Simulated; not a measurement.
# Pressure against volume: LaMg

```yaml
crystal:
  lattice:
    - [3.97752, 0.00000, 0.00000]
    - [0.00000, 3.97752, 0.00000]
    - [0.00000, 0.00000, 3.97752]
  atoms:
    - { symbol: La, position: [0.50000, 0.50000, 0.50000] }
    - { symbol: Mg, position: [0.00000, 0.00000, 0.00000] }
```

Structure from Materials Project entry mp-1104 (possibly hypothetical), not relaxed further.

Spin–orbit coupling is left out, though it moves levels of the heavy atoms by tenths of an eV or more.

Levels of theory: DFT, PBEsol, all-electron LAPW, scalar-relativistic; DFT, PBEsol, PAW with the program's default frozen-core files, scalar-relativistic.

For LAPW: a Γ-centred 8×8×8 k mesh, Fermi–Dirac smearing of 0.08 eV, basis error target 0.25 meV/atom, no spin polarisation. PAW takes a cutoff of 420 eV at this cell (files made with PBE, cores remade for this functional). The runs share mesh, smearing and spin set-up. Plane-wave (PAW) pressures include the program's estimate of the Pulay term.

The cell above is scaled evenly, with fractional coordinates and shape held.

```json
{"V/V(cell)": "0.9500", "V (Å³/atom)": "29.890", "P, LAPW (GPa)": "0.10", "P, PAW (GPa)": "0.09"}
{"V/V(cell)": "0.9750", "V (Å³/atom)": "30.677", "P, LAPW (GPa)": "-0.80", "P, PAW (GPa)": "-0.81"}
{"V/V(cell)": "1.0000", "V (Å³/atom)": "31.463", "P, LAPW (GPa)": "-1.61", "P, PAW (GPa)": "-1.61"}
{"V/V(cell)": "1.0250", "V (Å³/atom)": "32.250", "P, LAPW (GPa)": "-2.32", "P, PAW (GPa)": "-2.33"}
{"V/V(cell)": "1.0500", "V (Å³/atom)": "33.037", "P, LAPW (GPa)": "-2.96", "P, PAW (GPa)": "-2.97"}
```

Q: What do Birch–Murnaghan fits to the pressures give?

A: LAPW: V0 = 29.98 Å³/atom, B0 = 36 GPa, B0′ = 3.5; PAW: V0 = 29.97 Å³/atom, B0 = 36 GPa, B0′ = 3.5.

PAW's V0 lies -0.03 % from the all-electron value and its B0 -0.1 %. Symmetry fixes shape and coordinates here, so this is the relaxed modulus.

Run times: 10 timed runs behind this (inputs of 2 atoms) took 4.8 to 15 s of wall time each (median 8.2 s), on one thread (processor not recorded). Launch command: `dft run input.yaml --threads 1 --pin off --max-ram 2048MiB --backend cpu --events-out ev --progress --plain --runs-dir out`. The program was a development build.
